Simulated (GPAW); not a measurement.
ZrSeS:

```
Zr Se S
1.0
     3.75002    0.00000    0.00000
    -1.87501    3.24762    0.00000
     0.00000    0.00000    6.23482
Zr Se S
1 1 1
Direct
  0.00000 0.00000 0.01251
  0.66667 0.33333 0.75338
  0.33333 0.66667 0.23411
```

The cell comes from a database or a generator and needn't be the stable form of this composition.

Base run:

- Program: GPAW 26.7.0
- Functional: PBEsol
- Potentials or basis: PAW data sets generated in the run's folder for this functional
- Cutoff: 600 eV
- Basis: pw
- k mesh: 7 × 7 × 4
- Occupations: fermi-dirac, width 0.05 eV
- Spin: no spin polarisation
- Hubbard terms: Zr d U = 3 eV

Its results: band gap on the k mesh 1.10 eV, indirect (least direct gap 1.82 eV); pressure -0.1 GPa; largest force 0.131 eV/Å.

Q: After a change of settings the same cell gave: band gap on the k mesh 1.26 eV, indirect (least direct gap 2.05 eV); pressure 0.8 GPa; largest force 0.245 eV/Å. Which change was it?
A. k mesh from 7 × 7 × 4 to 8 × 8 × 5; hubbard terms from Zr d U = 3 eV to none
B. hubbard terms from Zr d U = 3 eV to Zr d U = 6 eV
C. hubbard terms from Zr d U = 3 eV to Zr d U = 4 eV
D. hubbard terms from Zr d U = 3 eV to none; band points from 80 to 100

A: C.

Caveats: this functional lacks dispersion, which binds the layers, so the pressure and a relaxed spacing across them are unreliable.

Not every run made on this cell is shown here.

Wall times with 3 atoms in the input: PBEsol single point, 44 s on one thread of Arm Neoverse V2; PBEsol band structure, 1.8 min on one thread of Arm Neoverse V2; PBEsol+U band structure (6 runs), 2 to 2.2 min each on one thread of Arm Neoverse V1. The times give a sense of scale, and aren't a controlled comparison. The hosts were shared with other jobs.
